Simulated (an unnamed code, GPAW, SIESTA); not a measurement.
**One calculation of SiRu, 3 ways**

```xyz
2
Lattice="2.9161 0.0000 0.0000 0.0000 2.9161 0.0000 0.0000 0.0000 2.9161" Properties=species:S:1:pos:R:3 pbc="T T T"
Ru    0.0000    0.0000    0.0000
Si    1.4581    1.4581    1.4581
```

The cell comes from a database or a generator and needn't be the stable form of this composition.

Alike in all runs: task band structure; functional LDA; k mesh 9 × 9 × 9; occupations fermi-dirac, width 0.05 eV; no spin polarisation; no spin-orbit coupling. LDA stands for any of its common fits. Pressure is positive in compression and, in plane waves, holds the error of the finite cutoff.

```json
{"program and potentials": "unnamed code, all-electron LAPW, scalar-relativistic", "plane-wave cutoff (eV)": "-", "notes": "-", "pressure (GPa)": "-6.14"}
{"program and potentials": "GPAW, the program's PAW data sets (release 1.2.1) made for this functional", "plane-wave cutoff (eV)": "600", "notes": "-", "pressure (GPa)": "-5.27"}
{"program and potentials": "SIESTA, files PseudoDojo sr-lda-0.4.1-standard, DZP (energy shift 0.003 Ry; two zetas on semicore shells)", "plane-wave cutoff (eV)": "-", "notes": "atomic basis", "pressure (GPa)": "-3.36"}
```

The pressure spans -6.14 (unnamed code, all-electron LAPW, scalar-relativistic) to -3.36 GPa (SIESTA, files PseudoDojo sr-lda-0.4.1-standard, DZP (energy shift 0.003 Ry; two zetas on semicore shells)), with all-electron results at -6.14. Rows in atomic bases carry the error of their basis and grid, which can be large.

Differences between rows come from potentials, basis sets and numerical settings, since the functional is the same but for its coding. Runs on potential files found faulty are left out.

Wall times with 2 atoms in the input: LDA band structure in the unnamed code, 21 s, on one thread of Intel Xeon at 2.5 GHz (Skylake/Cascade Lake). The times give a sense of scale. The hosts were shared, and the unnamed code was a development build.
